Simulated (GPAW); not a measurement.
# TiTeSe (P3m1) in GPAW: reference runs

How does TiTeSe come out in PBE? The cell is run as given and disturbed.

All numbers are computed with GPAW 26.7.0; they aren't measurements. Logs are shortened: lines on timing, memory, paths and dates and some standing lists are left out, and cuts for length are marked. The log counts tension as positive stress, the text compression.

## 1. Starting point

Symmetry: P3m1, No. 156, trigonal system. Conventional cell: a = 3.685 Å, b = 3.685 Å, c = 6.635 Å, α = 90.00°, β = 90.00°, γ = 120.00°. Around Te (site symmetry 3m) lie 3 Ti at 2.79 Å. Se (site symmetry 3m) is surrounded by 3 Ti at 2.54 Å. Around Ti (site symmetry 3m) lie 3 Se at 2.54 Å and 3 Te at 2.79 Å.

The cell comes from a database or a generator and needn't be the stable form of this composition.

## 2. Single point, PBE

run.py reads:

```python
from ase import Atoms
from ase.dft.bandgap import bandgap
from ase.io import write
from ase.units import GPa
from gpaw import GPAW, PW

atoms = Atoms(['Te', 'Se', 'Ti'],
              cell=[[3.6851279116, 0.0, 0.0],
                    [-1.8425639558, 3.1914143876, 0.0],
                    [0.0, 0.0, 6.6347506049]],
              scaled_positions=[[0.6666666667, 0.3333333333, 0.25166794],
                                [0.3333333333, 0.6666666667, 0.76961768],
                                [0.0, 0.0, 0.97871539]],
              pbc=True)

calc = GPAW(mode=PW(600),
            xc='PBE',
            kpts={'size': (8, 8, 4), 'gamma': True},
            occupations={'name': 'fermi-dirac', 'width': 0.05},
            nbands=24,
            convergence={'density': 1e-05, 'energy': 1e-05},
            maxiter=150,
            txt='gpaw.txt')
atoms.calc = calc
energy = atoms.get_potential_energy()
forces = atoms.get_forces()
stress = atoms.get_stress()
calc.write('gs.gpw')
write('result.traj', atoms)
print(f'Energy: {energy:.6f} eV')
print('Forces (eV/A):')
print(forces.round(4))
print('Stress (GPa):', (stress / GPa).round(3))
print('Fermi level:', round(calc.get_fermi_level(), 4), 'eV')
print(f'Gap: {bandgap(calc)[0]:.4f} eV, direct: {bandgap(calc, direct=True)[0]:.4f} eV')
```

Potentials or basis: GPAW PAW data sets (gpaw-data 1.2.1), pw.

Launch:

```bash
$ OMP_NUM_THREADS=1 python run.py
```

gpaw.txt:

```text
__  _  _
 | _ |_)|_||  |
 |__||  | ||/\| - 26.7.0

Input parameters:
  mode=PW(ecut=600.0),
  convergence={'density': 1e-05, 'energy': 1e-05},
  kpts=MonkhorstPack(size=(8, 8, 4), gamma=True),
  maxiter=150,
  nbands=24,
  occupations=Occupations(name='fermi-dirac', width=0.05),
  xc=XC(name='PBE')

Diagonalizing LCAO Hamiltonian
Converting LCAO to pw mode

       Ti
        Se

            Te

Atoms  # Å, Bohr magnetons
|   | symbol |         x |        y |        z |    initial magnetic moments |
|---|--------|-----------|----------|----------|-----------------------------|
| 0 |     Te |  1.842564 | 1.063805 | 1.669754 | ( 0.0000,  0.0000,  0.0000) |
| 1 |     Se | -0.000000 | 2.127610 | 5.106221 | ( 0.0000,  0.0000,  0.0000) |
| 2 |     Ti |  0.000000 | 0.000000 | 6.493533 | ( 0.0000,  0.0000,  0.0000) |

Unit cell  # Å
| periodic |         x |        y |        z |  lengths |     angles |
|----------|-----------|----------|----------|----------|------------|
|      yes |  3.685128 | 0.000000 | 0.000000 | 3.685128 |  90.000000 |
|      yes | -1.842564 | 3.191414 | 0.000000 | 3.685128 |  90.000000 |
|      yes |  0.000000 | 0.000000 | 6.634751 | 6.634751 | 120.000000 |

Number of symmetries: 6
Symmetry operations  # r_c * U_cc + t_c -> r_c
|   | kind |            matrix            |
|---|------|------------------------------|
| 0 |  σ   |  1, 1, 0,  0,-1, 0,  0, 0, 1 |
| 1 |  E   |  1, 0, 0,  0, 1, 0,  0, 0, 1 |
| 2 |  C3  |  0, 1, 0, -1,-1, 0,  0, 0, 1 |
| 3 |  σ   |  0,-1, 0, -1, 0, 0,  0, 0, 1 |
| 4 |  σ   | -1, 0, 0,  1, 1, 0,  0, 0, 1 |
| 5 |  C3  | -1,-1, 0,  1, 0, 0,  0, 0, 1 |

BZ-sampling:
  Number of BZ points: 256
  Number of IBZ points: 35

  Monkhorst-Pack size: [8, 8, 4]
  Monkhorst-Pack shift: [0.0625, 0.0625, 0.125]

K-points  # in reciprocal-cell coordinates
|     |                                coordinates |     weight |
|-----|--------------------------------------------|------------|
|   0 | (  0.00000000,   0.00000000,   0.00000000) | 0.00390625 |
|   1 | (  0.00000000,   0.00000000,   0.25000000) | 0.00781250 |
|   2 | (  0.00000000,   0.00000000,   0.50000000) | 0.00390625 |
|   3 | (  0.12500000,   0.00000000,  -0.25000000) | 0.02343750 |
|   4 | (  0.12500000,   0.00000000,   0.00000000) | 0.02343750 |
|   5 | (  0.12500000,   0.00000000,   0.25000000) | 0.02343750 |
|   6 | (  0.12500000,   0.00000000,   0.50000000) | 0.02343750 |
|   7 | (  0.25000000,  -0.12500000,   0.00000000) | 0.02343750 |
|   8 | (  0.25000000,  -0.12500000,   0.25000000) | 0.04687500 |
|   9 | (  0.25000000,  -0.12500000,   0.50000000) | 0.02343750 |
| ... |                                            |            |
|  34 | (  0.50000000,   0.50000000,   0.50000000) | 0.01171875 |

Plane wave coefficients: 2625
Cutoff: 600.0 eV

Spin-components: 1 (collinear spins)
Bands:           24
Projectors:      16
Spin-degeneracy: 2
Datatype:        complex128

Parallelization:
  kpt:    1
  domain: 1
  band:   1

Density:
  Valence electrons: 24.0
  Components: 1
  Grid points: [21 21 40]
  Charge: 0.0  # |e|

Potential:
  Grid points: [21 21 40]

species:
  Te:
    name:    Tellurium
    Z:       52.0
    valence: 6
    core:    46
    charge:  0.0  # [|e|]
    compensation charges:
      type: gauss
      rc: 0.36  # [Å]
      lmax: 2
    cutoffs:
      filter: 2.09  # [Å]
      core: 3.17  # [Å]
    projectors
    | kind |    occ | energy [eV] | rcut [Å] |
    |------|--------|-------------|----------|
    |   5s |  2.000 |     -15.089 |    1.180 |
    |   5p |  4.000 |      -5.955 |    1.196 |
    |    s |        |      12.123 |    1.180 |
    |    p |        |      21.256 |    1.196 |
    |    d |        |       0.000 |    1.238 |

    Using partial waves for Te as LCAO basis

  Se:
    name:    Selenium
    Z:       34.0
    valence: 6
    core:    28
    charge:  0.0  # [|e|]
    compensation charges:
      type: gauss
      rc: 0.27  # [Å]
      lmax: 2
    cutoffs:
      filter: 1.77  # [Å]
      core: 2.67  # [Å]
    projectors
    | kind |    occ | energy [eV] | rcut [Å] |
    |------|--------|-------------|----------|
    |   4s |  2.000 |     -17.277 |    0.847 |
    |   4p |  4.000 |      -6.512 |    1.005 |
    |    s |        |       9.935 |    0.847 |
    |    p |        |      20.699 |    1.005 |
    |    d |        |       0.000 |    0.847 |

    Using partial waves for Se as LCAO basis

  Ti:
    name:    Titanium
    Z:       22.0
    valence: 12
    core:    10
    charge:  0.0  # [|e|]
    compensation charges:
      type: gauss
      rc: 0.38  # [Å]
      lmax: 2
    cutoffs:
      filter: 2.23  # [Å]
      core: 1.02  # [Å]
    projectors
    | kind |    occ | energy [eV] | rcut [Å] |
    |------|--------|-------------|----------|
    |   3s |  2.000 |     -62.623 |    1.270 |
    |   4s |  2.000 |      -4.466 |    1.270 |
    |   3p |  6.000 |     -38.862 |    1.058 |
    |   4p |  0.000 |      -1.466 |    1.058 |
    |   3d |  2.000 |      -4.258 |    1.058 |
    |    d |        |      22.953 |    1.058 |

    Using partial waves for Ti as LCAO basis

Reference energy: -274118.229846  # eV

eigensolver:
  PPCG
  Converge bands: occupied
  niter=2

density mixing:
  MSR1-Mixer
  Pratt-step length: 0.05
  Maximum mixing coefficient: 0.75
  Old densities: 10
  SVD Regularization: 0.005
  Good broyden scale: 1.0
  Trust region scale: 1.0
  Backstep threshold: 4.0
  History deletion threshold: 6.0
  Fourier metric: weight=20.0, sigma=0.015

occupation numbers:
  Fermi-Dirac:
    width: 0.0500  # eV

poisson solver:
  ecut: 4800.0  # eV

xc functional:
  name: PBE with 2 nearest neighbor stencil

convergence criteria:
- Maximum integral of absolute [dens]ity change: 1e-05 electrons / valence electron
- Maximum [total energy] change in last 3 cyles: 1e-05 eV / valence electron
- Maximum integral of absolute [eigenst]ate change: 4e-08 eV^2 / valence electron
maximum number of iterations: 150

SCF iterations
|iter     | |      energy | eigst |  dens |
|---------|-|-------------|-------|-------|
|iter:   1| |  -16.408037 | -0.04 |       |
|iter:   2| |  -16.336402 | -2.37 | -1.17 |
|iter:   3| |  -16.182623 | -2.04 | -1.22 |
|iter:   4| |  -16.149381 | -2.44 | -1.48 |
|iter:   5| |  -16.136369 | -3.16 | -1.70 |
|iter:   6| |  -16.137307 | -3.72 | -2.09 |
|iter:   7| |  -16.137317 | -4.73 | -2.83 |
|iter:   8| |  -16.137274c| -5.36 | -3.09 |
|iter:   9| |  -16.137271c| -6.82 | -3.77 |
|iter:  10| |  -16.137272c| -7.84c| -4.40 |
|iter:  11| |  -16.137272c| -8.51c| -5.17c|

Converged in 11 steps
Energy contributions relative to reference atoms: (reference = -274118.229846)

Energy contributions:
  Kinetic:          23.702166
  Coulomb:         -24.758047
  Zero:              0.165971
  External:          0.000000
  Xc:              -15.242928
  Entropy:          -0.008865
  Spinorbit:         0.000000
  ----------------------------
  Free energy:     -16.141704
  Extrapolated:    -16.137272

dipole moment: (-4.781490, -10.792001, 17.538816)  # |e|*Ang

Fermi level: 5.776
Eigenvalues  # (at kpt = [0.000, 0.000, 0.000])
| band index |      eig [eV] | occ [0-2] |
|------------|---------------|-----------|
|          0 |       -51.852 |     2.000 |
|        ... |               |           |
|          2 |       -28.105 |     2.000 |
|          3 |       -28.072 |     2.000 |
|          4 |        -7.673 |     2.000 |
|          5 |        -5.714 |     2.000 |
|          6 |         0.802 |     2.000 |
|          7 |         3.403 |     2.000 |
[... 8 lines left out ...]
|         16 |         9.087 |     0.000 |
|         17 |        10.405 |     0.000 |
|        ... |               |           |
|         23 |        16.803 |     0.000 |

No gap
No difference between direct/indirect transitions

Forces  # eV/Ang
|        x |        y |        z |
|----------|----------|----------|
| -0.00000 |  0.00000 |  0.18122 |  # Te   0
|  0.00000 |  0.00000 | -0.13940 |  # Se   1
|  0.00000 | -0.00000 | -0.04177 |  # Ti   2

Stress tensor  # eV/Ang^3
|         x |         y |         z |
|-----------|-----------|-----------|
|  0.001582 | -0.000000 |  0.000000 |
| -0.000000 |  0.001582 | -0.000000 |
|  0.000000 | -0.000000 | -0.007340 |

# Writing to gs.gpw (mode='')
```

Wall time 37 s (1 thread of Arm Neoverse V2, shared host); peak memory 0.21 GiB.

Results:

```
Free energy            : -16.1417 eV
Pressure               : 0.2 GPa
Largest force          : 0.181 eV/Å
Band gap on the k mesh : none (metal or under the smearing width)
```

Forces on the atoms (eV/Å):
```
Te   0.000  0.000  0.181
Se   0.000  0.000 -0.139
Ti   0.000  0.000 -0.042
```

Stress tensor (GPa, compression positive):
```
-0.25  0.00  0.00
 0.00 -0.25  0.00
 0.00  0.00  1.18
```

Levels at points of the mesh, in eV from the Fermi level:
```
           k point  band 9  band 10  band 11  band 12  band 13  band 14  band 15  band 16
(0.00, 0.00, 0.00)   -2.37    -0.50     0.34     0.34     0.84     0.88     0.88     3.31
(0.00, 0.00, 0.50)   -2.35    -2.35     0.33     0.33     0.77     0.77     1.10     3.49
(0.50, 0.50, 0.00)   -2.78    -2.43    -2.23    -0.97     0.10     1.13     1.43     2.75
(0.50, 0.50, 0.50)   -2.57    -2.49    -1.47    -0.81    -0.06     1.13     1.40     2.93
```

Caveat: this functional lacks dispersion, which binds the layers, so the pressure and a relaxed spacing across them are unreliable.

## 3. Single point, PBE (atoms moved at random, drawn with an rms of 0.05 Å)

Changes to run.py since step 2:

```diff
@@ -1,4 +1,3 @@
-from ase import Atoms
 from ase.dft.bandgap import bandgap
-from ase.io import write
+from ase.io import read, write
 from ase.units import GPa
@@ -6,10 +5,3 @@
 
-atoms = Atoms(['Te', 'Se', 'Ti'],
-              cell=[[3.6851279116, 0.0, 0.0],
-                    [-1.8425639558, 3.1914143876, 0.0],
-                    [0.0, 0.0, 6.6347506049]],
-              scaled_positions=[[0.6666666667, 0.3333333333, 0.25166794],
-                                [0.3333333333, 0.6666666667, 0.76961768],
-                                [0.0, 0.0, 0.97871539]],
-              pbc=True)
+atoms = read('POSCAR')
```

POSCAR reads:

```
TiTeSe
1.0
    3.6851279116      0.0000000000      0.0000000000
   -1.8425639558      3.1914143876      0.0000000000
    0.0000000000      0.0000000000      6.6347506049
Te Se Ti
1 1 1
Direct
    0.6746160000      0.3390680000      0.2481170000
    0.3235680000      0.6433960000      0.7625620000
    0.0171590000     -0.0004540000      0.9824150000
```

Potentials or basis: GPAW PAW data sets (gpaw-data 1.2.1), pw.

Launch:

```bash
$ OMP_NUM_THREADS=1 python run.py
```

Run time: 2.2 min. Hardware: 1 thread of Arm Neoverse V2, shared host; peak memory 0.38 GiB.

Results (log left out):

```
Free energy            : -16.1036 eV
Pressure               : 0.0 GPa
Largest force          : 0.741 eV/Å
Band gap on the k mesh : none (metal or under the smearing width)
```

Forces on the atoms (eV/Å):
```
Te   0.064 -0.158  0.477
Se   0.117  0.295  0.229
Ti  -0.181 -0.137 -0.706
```

Stress tensor (GPa, compression positive):
```
-0.98 -0.03 -0.10
-0.03 -0.11 -1.40
-0.10 -1.40  1.08
```

Levels at points of the mesh, in eV from the Fermi level:
| k point | band 8 | band 9 | band 10 | band 11 | band 12 | band 13 | band 14 | band 15 | band 16 | band 17 |
| --- | --- | --- | --- | --- | --- | --- | --- | --- | --- | --- |
| (0.00, 0.00, 0.00) | -2.21 | -2.11 | -0.32 | 0.33 | 0.36 | 0.69 | 0.86 | 0.93 | 3.24 | 3.39 |
| (0.00, 0.00, 0.50) | -2.36 | -2.19 | -2.05 | 0.32 | 0.34 | 0.77 | 0.79 | 1.07 | 3.44 | 3.56 |
| (0.00, 0.50, 0.00) | -3.75 | -2.65 | -2.25 | -2.12 | -1.01 | 0.07 | 1.16 | 1.48 | 2.89 | 3.22 |
| (0.00, 0.50, 0.50) | -4.21 | -2.53 | -2.23 | -1.43 | -0.84 | -0.12 | 1.16 | 1.46 | 2.89 | 3.46 |
| (0.50, 0.00, 0.00) | -3.84 | -2.72 | -2.32 | -2.17 | -0.95 | 0.14 | 1.19 | 1.51 | 2.80 | 3.35 |
| (0.50, 0.00, 0.50) | -4.29 | -2.53 | -2.39 | -1.35 | -0.78 | -0.01 | 1.19 | 1.49 | 3.00 | 3.44 |
| (0.50, 0.50, 0.00) | -3.83 | -2.66 | -2.28 | -2.15 | -1.01 | 0.11 | 1.18 | 1.50 | 2.77 | 3.29 |
| (0.50, 0.50, 0.50) | -4.28 | -2.52 | -2.30 | -1.32 | -0.84 | -0.07 | 1.18 | 1.47 | 2.95 | 3.40 |

The run has no spin-orbit coupling, so splittings on Te are missing.
